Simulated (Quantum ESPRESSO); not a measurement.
# EuMg2Sb2 under changes of volume

One of the cells (28.900 Å³/atom); the others are scaled copies at fixed shape and fractional positions:

```
CELL_PARAMETERS angstrom
4.66349 0.00000 0.00000
-2.33174 4.03870 0.00000
0.00000 0.00000 7.67216
ATOMIC_POSITIONS crystal
Eu 0.00000 0.00000 0.00000
Sb 0.33333 0.66667 0.25290
Sb 0.66667 0.33333 0.74710
Mg 0.66667 0.33333 0.36920
Mg 0.33333 0.66667 0.63080
```

| Item | Value |
| --- | --- |
| Program | Quantum ESPRESSO 7.5 |
| Functional | PBE |
| Potentials or basis | SSSP 1.3 efficiency PBE |
| Cutoff | 748 eV |
| Density cutoff | 5987 eV |
| k mesh | 7 × 7 × 4 |
| Occupations | fermi-dirac, width 0.05 eV |
| Spin | collinear spin, ferromagnetic start |
| Starting moments | [7.0, 0.0, 0.0, 0.0, 0.0] μB |

| volume (Å³/atom) | energy over the lowest point (meV/atom) | pressure (GPa) | largest force (eV/Å) |
| --- | --- | --- | --- |
| 27.721 | 16.34 | 3.0 | 0.294 |
| 28.310 | 7.27 | 1.9 | 0.239 |
| 28.900 | 1.94 | 1.0 | 0.188 |
| 29.490 | 0.00 | 0.1 | 0.140 |
| 30.080 | ? | ? | ? |

Task: What does the run at 30.080 Å³/atom give?

Result: Energy over the lowest point 1.10 meV/atom; pressure -0.7 GPa; largest force 0.096 eV/Å.

Worked out: A Birch-Murnaghan fit of order 2 (a polynomial in V^(-2/3)) to the other rows has its minimum at 29.56 Å³/atom, just outside them, with B0 = V·E''(V) = 41 GPa at fixed shape and positions, which overstates the stiffness. It gives 1.13 meV/atom at 30.080 Å³/atom, against the run's 1.10, and -dE/dV = -0.7 GPa, against -0.7.

Energies are extrapolated to zero smearing.

Caveats: a cell with one magnetic atom can't hold antiferromagnetic order, which such compounds often take; without U or exact exchange the f levels are misplaced, which can close gaps and shift moments and volumes.

Time and hardware: 5 timed runs behind this (PBE single point; inputs of 5 atoms) took 12 to 15 min of wall time each (median 13 min), on 2 MPI ranks of AMD EPYC 7R43 (Zen 3). Launch command: `OMP_NUM_THREADS=1 mpirun -n 2 pw.x -nk 2 -in pw.in > pw.out`. The hosts were shared, so the times are rough.
